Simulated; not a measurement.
# AgI: levels along high-symmetry lines

```yaml
crystal:
  lattice:
    - [4.58000, 0.00000, 0.00000]
    - [0.00000, 4.58000, 0.00000]
    - [0.00000, 0.00000, 6.00000]
  atoms:
    - { symbol: Ag, position: [0.00000, 0.00000, 0.00000] }
    - { symbol: Ag, position: [0.50000, 0.50000, 0.00000] }
    - { symbol: I, position: [0.50000, 0.00000, 0.30000] }
    - { symbol: I, position: [0.00000, 0.50000, 0.70000] }
```

Atom numbers follow the list: Ag1, Ag2, I3, I4.

The cell is COD entry 1509387, as deposited and not checked against the literature; nothing was relaxed.

Spin–orbit coupling is left out, though it moves levels of the heavy atoms by tenths of an eV or more.

All numbers below come from DFT, PBEsol, all-electron LAPW, scalar-relativistic.

The runs use a Γ-centred 5×5×4 k mesh, Fermi–Dirac smearing of 0.01 eV, basis error target 1 meV/atom, no spin polarisation.

Points in fractions of the reciprocal vectors of this cell: Γ (0, 0, 0), X (0, 0.5, 0), M (0.5, 0.5, 0), Z (0, 0, 0.5), R (0, 0.5, 0.5), A (0.5, 0.5, 0.5). The path joins them by straight lines in the order Γ–X–M–Γ–Z–R–A–Z–X; legs that retrace an earlier one aren't tabulated. Energies are in eV from the top of the valence band.

Question: Is there a gap, and where are the band edges?

Answer: 1.18 eV, direct at Γ.

Question: List the levels between -8 and 6 eV at the symmetry points.

Answer: 
Γ: -4.75, -4.15, -4.11 (×2), -3.91, -3.45 (×2), -2.89, -2.66, -2.65, -2.24, -1.89 (×2), -0.77, 0.00 (×2), 1.18, 3.30, 4.01, 5.21 (×2)
X: -4.25 (×2), -3.87 (×2), -3.45 (×2), -3.20 (×2), -3.10 (×2), -3.01 (×2), -1.43 (×2), -0.78 (×2), 3.58 (×2), 4.81 (×2)
M: -4.67 (×2), -3.78 (×2), -3.51 (×2), -3.44 (×2), -2.85 (×2), -1.94 (×2), -1.84 (×2), -1.61 (×2), 3.20 (×2), 3.20 (×2)
Z: -4.60, -4.40, -4.26 (×2), -3.91, -3.32 (×2), -2.86, -2.68, -2.66, -2.24, -1.31 (×2), -1.12, -0.73 (×2), 3.21, 3.80, 3.90, 4.56, 5.82 (×2)
R: -4.29 (×2), -3.89 (×2), -3.73 (×2), -3.20 (×2), -3.12 (×2), -3.06 (×2), -0.67 (×2), -0.58 (×2), 2.37 (×2), 5.97 (×2)
A: -4.30 (×2), -3.76 (×2), -3.60 (×2), -3.35 (×2), -2.85 (×2), -2.52 (×2), -2.33 (×2), -1.62 (×2), 4.49 (×2), 5.03 (×2)

Cost: the run behind this (4 atoms in its input) needed 93 s on one thread of Arm Neoverse V1, with a peak memory of 0.43 GiB. The command was `dft run input.yaml --threads 1 --pin off --max-ram 6144MiB --backend cpu --events-out ev --progress --plain --runs-dir out`. The host was shared, and the program was a development build.
